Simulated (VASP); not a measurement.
Crystal: RbCdF3.

```
Cd Rb F
1.0
     4.42498    0.00000    0.00000
     0.00000    4.42498    0.00000
     0.00000    0.00000    4.42498
Cd Rb F
1 1 3
Direct
  0.50000 0.50000 0.50000
  0.00000 0.00000 0.00000
  0.50000 0.50000 0.00000
  0.50000 0.00000 0.50000
  0.00000 0.50000 0.50000
```

The cell comes from a database or a generator and needn't be the stable form of this composition.

```yaml
Program: VASP 6.6.1
Task: relaxation of cell and atoms
Functional: PBE
Dispersion: D3
Potentials_or_basis: VASP PAW PBE potentials, release 64 (Cd, Rb_sv, F)
Cutoff: 600 eV
k_mesh: 5 × 5 × 5
Occupations: fermi-dirac, width 0.05 eV
Spin: no spin polarisation
```

At the start: pressure 2.6 GPa; volume 17.33 Å³/atom.

Problem. Where does the relaxation end?

Solution. Over 3 steps the energy falls by 6.0 meV/atom and the volume is 18.09 Å³/atom (+4.4 %); space group Pm-3m (No. 221, to 0.05 Å).

The path:
| step | energy change (eV) | largest force (eV/Å) | pressure (GPa) | volume (Å³) |
| --- | --- | --- | --- | --- |
| 1 | 0.0000 | 0.0000 | 2.64 | 86.64 |
| 2 | -0.0298 | 0.0000 | 0.11 | 90.27 |
| 3 | -0.0298 | 0.0000 | -0.02 | 90.45 |

Final structure:
```
Cd Rb F
1.0
     4.48890    0.00000    0.00000
     0.00000    4.48890    0.00000
     0.00000    0.00000    4.48890
Cd Rb F
1 1 3
Direct
  0.50000 0.50000 0.50000
  0.00000 0.00000 0.00000
  0.50000 0.50000 0.00000
  0.50000 0.00000 0.50000
  0.00000 0.50000 0.50000
```

Cost: the PBE+D3 cell relaxation behind this (5 atoms in its input) took 23 s on one MPI rank of Intel Xeon 6975P-C (Granite Rapids). Launch command: `mpirun -np 1 vasp_std > vasp.out`. The host was shared, so the time is rough.
